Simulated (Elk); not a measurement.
# Compton profiles of Cd (Fm-3m)

```xyz
1
Lattice="0.0000 2.2181 2.2181 2.2181 0.0000 2.2181 2.2181 2.2181 0.0000" Properties=species:S:1:pos:R:3 pbc="T T T"
Cd    0.0000    0.0000    0.0000
```

Computed, not measured; unless marked otherwise by PBEsol, all-electron APW+lo in Elk 11.2.3 with local patches, scalar-relativistic. k mesh 10×10×10, Fermi-Dirac smearing of 0.054 eV, RKmax 7.5. Cell and positions are as listed in the database, not relaxed. This phase needn't be the one found at ambient conditions.

The momentum density of the 18 electrons in bands (cores left out) is summed up to 8 bohr⁻¹ and integrated over planes: J(p) = ∬ ρ(p) d²p⊥, in electrons a cell per bohr⁻¹, impulse approximation, no correlation correction.

Task: What are the directional profiles (Cartesian directions)?

Result: 

```csv
p (bohr⁻¹),J[100],J[110],J[111]
0.00,5.513,5.472,5.433
0.25,5.316,5.262,5.265
0.50,4.597,4.656,4.695
0.75,3.737,3.662,3.677
1.00,3.395,3.391,3.377
1.25,3.009,3.018,3.010
1.50,2.530,2.567,2.552
1.75,2.096,2.056,2.084
2.00,1.656,1.629,1.640
2.25,1.247,1.270,1.263
2.50,0.940,0.956,0.936
2.75,0.689,0.686,0.683
3.00,0.487,0.481,0.489
3.25,0.348,0.345,0.348
3.50,0.246,0.245,0.244
3.75,0.170,0.173,0.170
4.00,0.122,0.121,0.122
```

Task: How many electrons have |p| along the first direction under 4 bohr⁻¹?

Result: Twice the area under J[100] is 16.64 (the cutoff trims the planes, and the coarse grid in p adds an error of a per cent or so) of 18; the rest lies at higher momentum, in the tails that orthogonality to the cores and any tightly bound shells give, or beyond the cutoff.

Caveats: this read-out of Elk was held against a second program or published values on a few crystals only; momentum cutoff trims the tails of tight shells; anisotropy of a metal carries mesh noise.

Timing: the Elk run behind this took 29 s (wall time) on one thread of Arm Neoverse V2. Command: `OMP_NUM_THREADS=1 elk`. The host was shared, so the time is rough.
